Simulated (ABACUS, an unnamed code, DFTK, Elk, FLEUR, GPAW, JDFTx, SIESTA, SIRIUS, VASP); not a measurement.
# SrO: programs and potentials compared

```
Sr O
1.0
     0.00000    2.56630    2.56630
     2.56630    0.00000    2.56630
     2.56630    2.56630    0.00000
Sr O
1 1
Direct
  0.50000 0.50000 0.50000
  0.00000 0.00000 0.00000
```

Alike in all runs: task equation of state; functional PBEsol; k mesh 9 × 9 × 9; occupations fermi-dirac, width 0.05 eV; no spin polarisation; no spin-orbit coupling.

```csv
program and potentials,plane-wave cutoff (eV),notes,equilibrium volume (Å³/atom),bulk modulus (GPa)
"DFTK, PseudoDojo SR PBEsol 0.4.1 standard (PBEsol)",1143,-,16.77,94.0
"SIRIUS, all-electron FP-LAPW, apw+lo standard",-,-,16.80,94.2
"SIESTA, files PseudoDojo sr-pbesol-0.4.1-standard, DZP (energy shift 0.003 Ry; two zetas on semicore shells; d shell added on Sr)",-,atomic basis,16.90,99.9
"JDFTx, PseudoDojo-SR-PBEsol-0.4.1-standard with smoothed tails",1143,-,16.77,94.0
"ABACUS, PseudoDojo NC SR 0.4.1 PBEsol standard, plane waves",1143,-,16.77,94.0
"unnamed code, all-electron LAPW, scalar-relativistic",-,-,16.80,93.9
"FLEUR, all-electron, FLAPW",-,-,16.80,93.8
"GPAW, PAW data sets generated for this functional",800,-,?,?
"Elk, all-electron APW+lo, large basis",-,-,16.80,93.6
"SIRIUS, PseudoDojo 0.4.1 PBEsol standard (scalar relativistic)",1152,-,16.77,94.0
"VASP, PBE PAW files O, Sr_sv, 520 eV",520,potentials made for PBE,16.93,93.4
```

Question: Estimate from the other rows what the run with GPAW, PAW data sets generated for this functional gave.

Answer: Equilibrium volume 16.92 Å³/atom; bulk modulus 93.4 GPa. The other rows, which needn't bracket it: equilibrium volume 16.77 to 16.93; bulk modulus 93.4 to 99.9.

Cost: PBEsol equation of state in ABACUS, 33 s on 4 MPI ranks. The hosts were shared, so the times are rough.
